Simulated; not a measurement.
**BaOs2P2: opening a crack plane**

BaOs2P2, I4/mmm, a = 4.076 Å, c = 12.238 Å. The structure is a Materials Project entry; whether it is the stable form wasn't checked. The program: PBE, PAW, 420 eV, Γ-centred 12×12×4 mesh on 10 atoms, Gaussian smearing 0.15 eV; no spin polarisation. One cut on (001) per cell of 10 atoms is opened rigidly by x, between planes of Ba and P that stand 1.90 Å apart; y is the energy per area (16.610 Å², 1 eV/Å² = 16.02 J/m²).

```
x (Å) y (J/m²)
 0.00     0.000
 0.25     0.071
 0.50     0.239
 1.00         ?
 1.50     1.062
 2.00     1.352
 3.00     1.674
 6.00     1.873
```

Question: Fit the universal binding curve y = W[1 − (1 + x/l) e^(−x/l)] to the other rows, give the peak stress, and predict the missing value.

Answer: Least squares gives W = 1.88 J/m² and l = 0.794 Å. The stress dy/dx peaks at x = l with W/(e l) = 8.7 GPa, for rigid faces. At x = 1.00: x/l = 1.259, y = 0.674 J/m². The run gave 0.671 J/m², so the fit is 0.003 J/m² too high, within the rms miss on the fitted rows (0.005 J/m²).

Spin–orbit coupling is left out, which can shift energies with elements as heavy as these.

Cost: 9 runs of about 17 core-minutes in all, on Arm Neoverse V2 (shared hosts).